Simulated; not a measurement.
Field gradients of Al2O3 with Mn replacing Al from run to run

Cell of run 1: a supercell of Al2O3 (corundum type, R-3c) built from a measured structure from the Crystallography Open Database (COD), with the ions relaxed around the defect (PBE).

Space group R3:H (No. 146); a = 9.5210, c = 12.9956 Å, γ = 120.00°.

```csv
site,Wyckoff,site symmetry,x,y,z
Mn,3a,3.,0.0000,0.0000,0.3483
Al2,9b,1,0.1654,0.8339,0.6863
Al5,3a,3.,0.0000,0.9999,0.1436
Al6,9b,1,0.1656,0.8300,0.4828
Al9,3a,3.,0.0000,0.0000,0.6483
Al10,9b,1,0.8319,0.1695,0.3150
Al13,3a,3.,0.0000,0.0000,0.8519
Al14,9b,1,0.8341,0.1664,0.5200
O17,9b,1,0.8199,0.9869,0.5836
O18,9b,1,0.3194,0.4868,0.5842
O19,9b,1,0.1545,0.1517,0.2502
O20,9b,1,0.3194,0.9869,0.5836
O29,9b,1,0.1782,0.0113,0.4161
O30,9b,1,0.6802,0.5150,0.4175
O31,9b,1,0.8471,0.8464,0.7506
O32,9b,1,0.6812,0.0153,0.4178
```

One atom of each set is listed; the run and its k-mesh use a cell of 40 atoms with edges of 7.00, 7.00, 7.00 Å.

All runs are DFT with the program (plane waves and PAW, scalar-relativistic unless spin–orbit coupling is named, Γ-centred meshes, Fermi–Dirac smearing where given) in this cell, at cell charge +1. Start moments of run 1 as typed (μB): 3 on each Mn, none on the rest.

Run 1: PBE, with a start moment, atoms relaxed; 420 eV, 3×3×3 k-points, smearing 0.01 eV.
Run 2: r2SCAN, with a start moment, at the relaxed atoms; 500 eV, 3×3×3 k-points, smearing 0.01 eV.
Run 3: PBE+U, with a start moment, at the relaxed atoms; 420 eV, 3×3×3 k-points, smearing 0.01 eV (U = 3.9 eV on Mn d).

| run | Mn V_zz (η) | O19 V_zz (η) | O29 V_zz (η) | absolute moment (μB) |
| --- | --- | --- | --- | --- |
| 1 | 0.17 (0.03) | -4.95 (0.99) | 5.86 (0.74) | 3.3 |

The results of the other runs, out of order. V_zz in 10²¹ V/m²; 3 of the 16 sets of like atoms are followed.

```csv
result,Mn V_zz (η),O19 V_zz (η),O29 V_zz (η),absolute moment (μB)
A,0.26 (0.02),5.25 (0.97),6.68 (0.71),3.6
B,0.28 (0.02),5.09 (0.98),6.28 (0.71),3.4
```

Question: Which result belongs to which run?

Answer: A is run 3, B is run 2. Taken one at a time, the Hubbard term moves the tensors on these sites by up to 0.96 (largest principal value of the change, on O29), the functional (r2SCAN with its higher cutoff) by 0.47 (O29). On some sites the largest principal value moves to another axis from run to run, and the sign of V_zz can flip with it. On O19 η is near 1, so the change of sign is little more than a relabelling of axes.

The defect repeats with the cell of 40 atoms, so it feels its images: sites between two images don't show the values beside a lone defect, and zeros or small values of η there can come from the images' arrangement. O carries a gradient in the pure host already, so the values there aren't the defect's effect alone. The centre was started off its lattice site, so that it could distort. A uniform background compensates the cell's charge. In run 2 the program didn't check the stability of the electronic state in full, so a lower one may lie near.

Time and hardware: 3 timed runs behind this (inputs of 40 atoms) took 1.7 to 3.4 min of wall time each, on 4 threads of Arm Neoverse V2. Launch command: `dft run input.yaml --threads 4 --pin off --max-ram 8192MiB --backend cpu --events-out ev --progress --plain --runs-dir out`. The machines were shared with other jobs. The program was a development build.
